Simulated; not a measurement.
# ThN: pressure against volume, fitted

```
CELL_PARAMETERS angstrom
0.00000 2.57500 2.57500
2.57500 0.00000 2.57500
2.57500 2.57500 0.00000
ATOMIC_POSITIONS crystal
Th 0.50000 0.50000 0.50000
N 0.00000 0.00000 0.00000
```

Atom numbers follow the list: Th1, N2.

The cell is COD entry 1538279, as deposited and not checked against the literature; nothing was relaxed.

Spin–orbit coupling is left out, though it moves levels of the heavy atoms by tenths of an eV or more.

All numbers below come from DFT, PBE, all-electron LAPW, scalar-relativistic.


The cell is scaled evenly. Fractional coordinates are held (clamped ions).

```
V (Å³/atom)  P (GPa)
     16.058    15.56
     16.220    13.22
     16.562     8.59
     16.647     7.52
     17.074     2.50
     17.501    -1.92
     17.586    -2.74
     17.928    -5.80
```

Fit a third-order Birch–Murnaghan curve to the pressures.

P = (3B0/2)(y^(7/2) − y^(5/2))[1 + (3/4)(B0′ − 4)(y − 1)] with y = (V0/V)^(2/3) fits within 0.01 GPa for V0 = 17.309 Å³/atom, B0 = 177.8 GPa and B0′ = 4.12.

Predict the pressure at the withheld volume, 18.098 Å³/atom.

There y = 0.9707, so the fit gives -7.23 GPa; the run gave -7.22 GPa.

Timing: 9 timed runs behind this (inputs of 2 atoms) needed 22 to 61 s of wall time each (median 40 s), on one thread (processor not recorded). The program was a development build.
